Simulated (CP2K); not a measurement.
## SnPt under changes of volume

One of the cells (19.814 Å³/atom); the others are scaled copies at fixed shape and fractional positions:

```
Pt Sn
1.0
     4.10140    0.00000    0.00000
    -2.05070    3.55192    0.00000
     0.00000    0.00000    5.44050
Pt Sn
2 2
Direct
  0.00000 0.00000 0.50000
  0.00000 0.00000 0.00000
  0.66667 0.33333 0.75000
  0.33333 0.66667 0.25000
```

| Property | Result |
| --- | --- |
| Program | CP2K 2026.2 |
| Functional | PBEsol |
| Potentials or basis | POTENTIAL_UZH Pt GTH-PBE-q18, Sn GTH-PBE-q4; TZVP-MOLOPT-PBE-GTH basis |
| Density cutoff | 6123 eV |
| k mesh | 8 × 8 × 5 |
| Occupations | fermi-dirac, width 0.05 eV |
| Spin | no spin polarisation |

| volume (Å³/atom) | energy over the lowest point (meV/atom) | pressure (GPa) |
| --- | --- | --- |
| 18.625 | 110.83 | 19.2 |
| 19.022 | 69.30 | 14.5 |
| 19.418 | 38.58 | 10.4 |
| 19.814 | 17.48 | 6.8 |
| 20.210 | 4.93 | 3.5 |
| 20.607 | 0.00 | 0.6 |
| 21.003 | ? | ? |

What does the run at 21.003 Å³/atom give?

Energy over the lowest point 1.84 meV/atom; pressure -2.0 GPa.

Worked out: A Birch-Murnaghan fit of order 3 (a polynomial in V^(-2/3)) to the other rows has its minimum at 20.69 Å³/atom, just outside them, with B0 = V·E''(V) = 141 GPa and B' = 4.9 at fixed shape and positions, which overstates the stiffness. It gives 1.93 meV/atom at 21.003 Å³/atom, against the run's 1.84, and -dE/dV = -2.1 GPa, against -2.0.

Energies are extrapolated to zero smearing.

Caveats: the potentials were made for another functional, which shifts forces and pressure; the basis of atomic orbitals isn't converged, which shifts pressures, moduli and gaps.

Time and hardware: 7 timed runs behind this (PBEsol single point; inputs of 4 atoms) took 20 to 31 s of wall time each (median 22 s), on 3 MPI ranks of Arm Neoverse V2. Launch command: `OMP_NUM_THREADS=1 mpirun -n 3 cp2k.psmp -i snpt_eos.inp -o snpt_eos.out`. The hosts were shared with other jobs, which can slow a run.
